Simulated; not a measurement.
The cell is COD entry 1527931, as deposited and not checked against the literature; nothing was relaxed.

An input for TiZn$_{3}$ and the output that it gave: DFT, PBE, all-electron LAPW, scalar-relativistic.

Command: `dft run input.yaml --threads 1 --pin off --max-ram 4096MiB --backend cpu --events-out ev --progress --plain --runs-dir out` The run took 34 s on 1 thread of Intel(R) Xeon(R) Platinum 8488C (Sapphire Rapids), on a shared host, peak memory 0.46 GiB.

```yaml
crystal:
  lattice:
    - [3.9322, 0.0, 0.0]
    - [0.0, 3.9322, 0.0]
    - [0.0, 0.0, 3.9322]
  atoms:
    - { symbol: Ti, position: [0.0, 0.0, 0.0] }
    - { symbol: Zn, position: [0.0, 0.5, 0.5] }
    - { symbol: Zn, position: [0.5, 0.0, 0.5] }
    - { symbol: Zn, position: [0.5, 0.5, 0.0] }
kpoints:
  mp_grid: { grid: [9, 9, 9] }
  band_path:
    path:
      - [0.0, 0.0, 0.0]
      - [0.0, 0.5, 0.0]
      - [0.5, 0.5, 0.0]
      - [0.0, 0.0, 0.0]
      - [0.5, 0.5, 0.5]
      - [0.0, 0.5, 0.0]
      - [0.5, 0.5, 0.5]
      - [0.5, 0.5, 0.0]
    npoints: 14
scf:
  occupations: { method: fermi_dirac, width: 0.05 }
hamiltonian:
  xc: pbe
  pseudopotentials: { kind: all_electron, lapw: { basis_error: 0.001 } }
output:
  forces: true
  stress: true
  eigenvalues: true
  populations: true
  dos: { projected: true, de: 0.2, e_range: [-14, 8] }
```

Output:

```
Ti: projections on atomic orbitals take those of the free atom 1s2 2s2 2p6 3s2 3p6 3d2 4s2, of charge +0.00 (hamiltonian.pseudopotentials.projection_atoms)
Zn: projections on atomic orbitals take those of the free atom 1s2 2s2 2p6 3s2 3p6 3d10 4s2, of charge +0.00 (hamiltonian.pseudopotentials.projection_atoms)
LAPW: plane waves up to 7.932 Å⁻¹, error target 1.0e-3 eV per atom; small_component_spin mean_spin; Ti in spheres of 1.392 Å, 12 of its electrons in bands, Dirac shells []; Zn in spheres of 1.389 Å, 20 of its electrons in bands, Dirac shells []
Engine: dft
Pseudopotentials: kind: all_electron
Pseudopotential: Ti, LAPW, valence charge 12, Koelling and Harmon's equation, gaussian nucleus
Pseudopotential: Zn, LAPW, valence charge 20, Koelling and Harmon's equation, gaussian nucleus
Functional definition: PBE
  parameter kappa = 0.804
  parameter beta = 0.06672455060314922
  exchange = pbe_x(kappa = kappa, mu = beta*pi^2/3)
  correlation = pbe_c(beta = beta)
Crystal: 4 atoms, lattice volume = 60.800 Å³
Basis set: ecut = 239.7342623333236 eV, 485 PW (Γ), exchange–correlation at level 2
Bands: 44, of which v1, the nominal top of the filled ones, is band 36 counted from 1 (35 counted from 0)
Symmetry: 48 space group operations
Space group: Pm-3m (ITA 221), of the structure as read, at distance tolerance 3.9e-5 Å
k-points: 35 of 729
Non-local potential: Ti, projectors of the file, none
Non-local potential: Zn, projectors of the file, none
Initial density: superposition of atomic densities (chi_scale 0.1, normalization cell, long waves kept (reshape's long-wave potential 0.00 eV rms))
Initial wavefunctions: plane waves of lowest kinetic energy (no species holds an atomic orbital)
Functional: x = pbe(κ = 0.804, μ = 0.2195149727645171), c = pbe(β = 0.06672455060314922)
iter 1 solved again at ethr=2.09e-3 eV; its pass at ethr=1.00e-1 eV (dr2=1.50e0 eV) is discarded
SCF iter   1: F=—  HF=-169854.244879 eV  |F-HF|=—  |Δ(HF+E_count)|=         —  Δρ=3.04e-2  dr2=1.50e0  ethr=2.09e-3  ⟨swp⟩=2.0  Hψ=9902  notcnv=0
preconditioner: auto → Kerker (q_TF=auto, 2.806 Å⁻¹)  [metal: Δε(μ)=0.007 eV  Ē_g=8.394 eV  σ=0.050 eV  W_gap=0.04  n_scr=26 (ndim 8)  ℏωp=30.1 eV  f_vac=0.000  D(μ)=3.61/eV (n_scr^D=32)]
SCF iter   2: F=—  HF=-169854.098289 eV  |F-HF|=—  |Δ(HF+E_count)|=   1.47e-1  Δρ=1.98e-2  dr2=3.51e-1  ethr=2.09e-3  ⟨swp⟩=2.4  Hψ=4780  notcnv=0
SCF iter   3: F=—  HF=-169853.291571 eV  |F-HF|=—  |Δ(HF+E_count)|=   8.07e-1  Δρ=1.35e-2  dr2=3.23e-1  ethr=4.88e-4  ⟨swp⟩=2.2  Hψ=4767  notcnv=0
SCF iter   4: F=—  HF=-169853.236302 eV  |F-HF|=—  |Δ(HF+E_count)|=         —  Δρ=7.41e-3  dr2=6.48e-2  ethr=4.48e-4  ⟨swp⟩=2.0  Hψ=4757  notcnv=0
the basis was enlarged: its passes take 97.4 KiB over the memory plan, 1 of 1 planned eigensolver slots
SCF iter   5: F=—  HF=-169853.199864 eV  |F-HF|=—  |Δ(HF+E_count)|=   3.64e-2  Δρ=4.63e-3  dr2=3.77e-2  ethr=9.00e-5  ⟨swp⟩=2.0  Hψ=4531  notcnv=0
iter 6 solved again at ethr=2.74e-6 eV; its pass at ethr=5.23e-5 eV (dr2=1.97e-3 eV) is discarded
SCF iter   6: F=—  HF=-169853.193647 eV  |F-HF|=—  |Δ(HF+E_count)|=   6.22e-3  Δρ=1.50e-3  dr2=1.97e-3  ethr=2.74e-6  ⟨swp⟩=2.0  Hψ=7785  notcnv=0
SCF iter   7: F=—  HF=-169853.191031 eV  |F-HF|=—  |Δ(HF+E_count)|=   2.62e-3  Δρ=5.38e-4  dr2=4.34e-4  ethr=2.74e-6  ⟨swp⟩=2.1  Hψ=4502  notcnv=0
SCF iter   8: F=—  HF=-169853.190896 eV  |F-HF|=—  |Δ(HF+E_count)|=   1.35e-4  Δρ=8.66e-5  dr2=4.76e-6  ethr=6.02e-7  ⟨swp⟩=2.0  Hψ=4497  notcnv=0
SCF iter   9: F=—  HF=-169853.190897 eV  |F-HF|=—  |Δ(HF+E_count)|=   1.01e-6  Δρ=2.48e-5  dr2=5.61e-7  ethr=6.61e-9  ⟨swp⟩=3.0  Hψ=4560  notcnv=0
SCF iter  10: F=-169853.190897 eV  HF=-169853.190897 eV  |F-HF|=1.14e-8  |Δ(HF+E_count)|=   1.18e-8  Δρ=5.31e-6  dr2=2.52e-8  ethr=7.79e-10  ⟨swp⟩=2.1  Hψ=4503  notcnv=0
SCF 1 converged in 10 iterations: F = -169853.190897 eV  dr2 = 2.52e-8
NSCF: frozen V_eff on 99 k-points
SCF converged after 10 iterations
Free energy (F): -169853.190897 eV
Harris-Foulkes:  -169853.190897 eV  (|F-HF|=1.14e-8)
Internal energy: -169853.162875 eV  (E = F + TS)
E sigma→0 (E₀):  -169853.176886 eV
Entropy (-TS):   -0.028021 eV (-7.005 meV/atom)
Fermi energy:    13.933397 eV
--- Per-component energies (eV) ---
  E_band       = -1737.133991
  E_kinetic    = 172774.488023
  E_xc         = -6999.064218
  E_electrostatic = -335628.586681  (all electrons and nuclei)
  E_smearing   = -0.028021  (= −TS)
  E_closure    = 0.000000  (closes the sum)
  E_atoms      = -169842.365767  (free atoms, spherical and without spin; not in F)
  Σ components = -169853.190897   (vs F -169853.190897, Δ=0.00e0)
  Basis errors (estimates in eV, not in F): energy 1.8e-4 per atom: plane waves 1.7e-4 (8.5e-5 summed), levels above the bands 9.0e-68, relativity 4.9e-9, radial functions 1.5e-5, core shells 7.7e-8; eigenvalues (radial functions only) 1.8e-6; not estimated: angular momenta, meshes, grids; target (lapw.basis_error) 1.0e-3; muffin-tin radii Ti 1.392 Å, Zn 1.389 Å
--- Forces (eV/Å), atoms counted from 1 ---
  atom   1  Ti    -0.00000000     0.00000000     0.00000000
  atom   2  Zn     0.00000000     0.00000000    -0.00000000
  atom   3  Zn     0.00000000    -0.00000000     0.00000000
  atom   4  Zn     0.00000000     0.00000000     0.00000000
  max |Σ_I F_I| component: 1.45e-30 eV/Å
--- Stress (GPa, compression-positive) ---
       -0.782632       0.000000      -0.000000
        0.000000      -0.782632       0.000000
       -0.000000       0.000000      -0.782632
  P = ⅓ Tr σ = -0.7826 GPa (-7.826 kbar)
--- Band table (eV; the first three rows and the last of 35) ---
  k-point 0: bands = ["-111.9088", "-111.9068", "-111.9068", "-66.0712", "-66.0712", "-66.0712", "-66.0532", "-66.0532", "-66.0532", "-66.0517", "-66.0517", "-66.0517", "-42.8376", "-19.1042", "-19.1042", "-19.1042", "4.7585", "6.3676", "6.5176", "6.5176", "6.5176", "6.5654", "6.5654", "7.1883", "7.1883", "7.1883", "7.4483", "7.4483", "7.6444", "7.7140", "7.7140", "7.7140", "13.2051", "13.2051", "14.1908", "14.1908", "14.1908", "15.4206", "15.4206", "15.4206", "19.2380", "19.2380", "19.4861", "22.4784"]
  k-point 1: bands = ["-111.9087", "-111.9069", "-111.9068", "-66.0711", "-66.0711", "-66.0709", "-66.0533", "-66.0533", "-66.0532", "-66.0521", "-66.0518", "-66.0518", "-42.8375", "-19.1064", "-19.1041", "-19.1041", "4.8845", "6.3965", "6.5310", "6.5420", "6.5420", "6.5818", "6.6016", "7.1760", "7.1920", "7.1920", "7.4293", "7.4494", "7.6268", "7.6669", "7.6669", "7.7140", "12.3755", "13.2385", "14.0845", "14.0845", "14.5310", "15.4193", "15.6344", "15.6344", "19.0199", "19.3448", "20.1562", "22.3279"]
  k-point 2: bands = ["-111.9086", "-111.9070", "-111.9068", "-66.0706", "-66.0706", "-66.0701", "-66.0535", "-66.0535", "-66.0533", "-66.0529", "-66.0521", "-66.0521", "-42.8373", "-19.1122", "-19.1039", "-19.1039", "5.2517", "6.4771", "6.5677", "6.6142", "6.6142", "6.6274", "6.7013", "7.1425", "7.1988", "7.1988", "7.3786", "7.4504", "7.5420", "7.5420", "7.5764", "7.7141", "10.9669", "13.3325", "13.8722", "13.8722", "14.9110", "15.4160", "16.1808", "16.1808", "18.4674", "19.3659", "21.6725", "21.6725"]
  k-point 34: bands = ["-111.9075", "-111.9074", "-111.9074", "-66.0795", "-66.0624", "-66.0624", "-66.0599", "-66.0599", "-66.0599", "-66.0484", "-66.0484", "-66.0483", "-42.8354", "-19.1181", "-19.1179", "-19.1179", "6.4315", "6.4610", "6.4610", "6.5164", "6.9688", "6.9688", "6.9912", "7.1802", "7.2130", "7.2130", "7.2972", "7.2972", "7.6141", "7.6141", "7.6497", "10.4904", "11.4871", "11.4871", "12.0936", "12.6732", "12.6732", "12.9421", "15.8229", "15.8229", "17.7793", "17.7793", "17.7983", "18.3141"]
--- Löwdin populations: 4 sites ---
  site symbol       q [e]
     0     Ti     22.5001
     1     Zn     29.2880
     2     Zn     29.2880
     3     Zn     29.2880
  spilling = 0.014606 (of n_electrons = 112.000000)
```
